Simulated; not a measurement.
**Zn on a Si site in Si**

Computed with DFT PBEsol, scalar-relativistic, plane waves, PAW. Settings: 420 eV cutoff, 3×3×3 k-mesh, Gaussian smearing of 0.02 eV, collinear spin in charge -1 alone.

Host crystal, relaxed:

```cif
data_structure
_symmetry_space_group_name_H-M 'P 1'
_symmetry_Int_Tables_number 1
_cell_length_a 3.8423
_cell_length_b 3.8423
_cell_length_c 3.8423
_cell_angle_alpha 60.000
_cell_angle_beta 60.000
_cell_angle_gamma 60.000
_cell_volume 40.11
loop_
_atom_site_label
_atom_site_type_symbol
_atom_site_fract_x
_atom_site_fract_y
_atom_site_fract_z
_atom_site_occupancy
Si1 Si 0.75000 0.75000 0.75000 1
Si2 Si 0.50000 0.50000 0.50000 1
```

Supercell of 32 atoms, rows in host cell vectors: 1 1 -3; -3 1 1; 1 1 1. Atoms relax at the host's cell from a start displaced at random by 0.06 Å near the defect, so other minima may exist. The cell is small, so energies carry finite-size errors of tenths of an eV. The host's Kohn–Sham gap is 0.46 eV.

Starting moments were lost in some runs.

Defect: Zn on a Si site at (0.750, 0.750, 0.750) of the host cell, charge -2.

Give the relaxed supercell.

```
Zn Si
1.0
    -5.43383   -5.43383    5.43383
     5.43383   -5.43383   -5.43383
     5.43383    5.43383    5.43383
Zn Si
1 31
Direct
  0.25062 0.75145 0.75084
  0.99716 0.75124 0.99735
  0.49715 0.49802 0.75067
  0.25039 0.49800 0.99736
  0.00370 0.50452 0.25078
  0.75053 0.75137 0.25074
  0.49720 0.75128 0.49744
  0.99716 0.99791 0.75066
  0.75052 0.25132 0.75076
  0.50360 0.25128 0.00384
  0.25047 0.25130 0.25071
  0.00367 0.25135 0.50392
  0.75043 0.50443 0.50386
  0.75036 0.00448 0.00388
  0.50359 0.00444 0.25066
  0.25042 0.99796 0.49742
  0.25047 0.75126 0.50335
  0.00307 0.75116 0.75059
  0.49900 0.50129 0.50070
  0.25043 0.50394 0.75066
  0.00048 0.50132 0.99930
  0.74895 0.75127 0.00069
  0.50045 0.75121 0.24916
  0.00049 0.99990 0.50075
  0.75186 0.25267 0.50216
  0.50044 0.24975 0.75061
  0.25035 0.24975 0.00065
  0.00190 0.25270 0.25211
  0.75187 0.50276 0.25209
  0.74895 0.00127 0.75067
  0.49791 0.99883 0.99821
  0.25036 0.00125 0.24916
```
Around the defect: 4 Si at 2.33 Å. The run ended with a moment of 0.00 μB (no spin polarisation).

Cost: 4 runs of about 63 core-minutes in all, on Intel Xeon Processor @ 2.10GHz (Emerald Rapids) (shared hosts).